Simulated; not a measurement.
The calculation used DFT PBE, scalar-relativistic, plane waves, PAW. All cells share a 420 eV cutoff and Γ-centred k meshes spaced at most about 0.3 Å⁻¹ (about 0.25 or finer for metals, 2π included). No spin polarisation in the final relaxations.

These are static total energies at zero pressure. Lower structures may exist.

Question: Order these relaxed structures of ZnSe2 by energy, lowest first, with the energy over the lowest of them.
A.

```xyz
12
Lattice="5.2804 0.0000 0.0000 0.0000 5.2804 0.0000 0.0000 0.0000 11.0413" Properties=species:S:1:pos:R:3 pbc="T T T"
Zn    0.0290    2.4799    5.5305
Zn    5.2514    2.8005    0.0099
Zn    2.8005    0.0290    8.2908
Zn    2.4799    5.2514    2.7702
Se    4.6535    1.6661    8.9704
Se    3.6217    0.6477    4.8199
Se    1.6661    0.6269    6.2101
Se    0.6477    1.6587    2.0595
Se    1.6587    4.6327   10.3405
Se    0.6269    3.6143    3.4498
Se    4.6327    3.6217    7.5802
Se    3.6143    4.6535    0.6895
```

B.

```xyz
3
Lattice="4.1557 0.0000 0.0000 0.0000 4.1557 0.0000 0.0000 0.0000 3.8092" Properties=species:S:1:pos:R:3 pbc="T T T"
Zn    0.0000    0.0000    0.0000
Se    0.0000    2.0778    1.9046
Se    2.0778    0.0000    1.9046
```

C.

```xyz
6
Lattice="4.0472 0.0000 0.0000 0.0000 5.7303 0.0000 0.0000 0.0000 9.0088" Properties=species:S:1:pos:R:3 pbc="T T T"
Zn    0.0000    2.8651    3.2638
Zn    0.0000    2.8651    5.7450
Se    2.0236    2.8651    7.0042
Se    2.0236    2.8651    2.0045
Se    0.0000    4.6384    0.0000
Se    0.0000    1.0919    0.0000
```

D.

```xyz
12
Lattice="6.3641 0.0000 0.0000 0.0000 6.3641 0.0000 0.0000 0.0000 6.3641" Properties=species:S:1:pos:R:3 pbc="T T T"
Zn    3.1820    3.1820    0.0000
Zn    3.1820    0.0000    3.1820
Zn    0.0000    3.1820    3.1820
Zn    0.0000    0.0000    0.0000
Se    0.6913    5.6728    2.4907
Se    5.6728    2.4907    0.6913
Se    2.4907    0.6913    5.6728
Se    3.8733    3.8733    3.8733
Se    5.6728    0.6913    3.8733
Se    0.6913    3.8733    5.6728
Se    3.8733    5.6728    0.6913
Se    2.4907    2.4907    2.4907
```

Answer: D (0 meV/atom), A (51 meV/atom), B (389 meV/atom), C (462 meV/atom). Forms: D pyrite type, Pa-3; A P4_1; B P4/mmm; C Pmmm. Counting Se atoms around Zn (those within 1.25 times the shortest such distance or 1.15 times the sum of covalent radii): D has Zn 6; A has Zn 4; B has Zn 8; C has Zn 2. D holds Se–Se pairs (shortest 2.39 Å); A holds Se–Se pairs (shortest 2.40 Å); C holds Se–Se pairs (shortest 2.18 Å) (bonds between like non-metal atoms; other contacts aren't counted).

No dispersion correction is applied, so the spacing and binding between layers, chains or molecules are poorly described (Pmmm), and this can change margins and order among such cells. A magnetic state wasn't ruled out in cells without spin, among them Pmmm. The Pa-3 cell at 21.5 Å³/atom was relaxed from a Materials Project cell. Cells relaxed within their symmetry can be saddle points. Some candidate types were left out of the draw beforehand, so a known form may be missing.

Timing: 4 of the runs behind this (PBE cell relaxation; inputs of 3 to 12 atoms) took 37 s to 3.6 min of wall time each, on one thread of Intel Xeon 6975P-C (Granite Rapids). Launch command: `dft run input.yaml --threads 1 --pin off --max-ram 2560MiB --backend cpu --events-out ev --progress --plain --runs-dir out`. The hosts were shared, so the times are rough. The program was a development build.
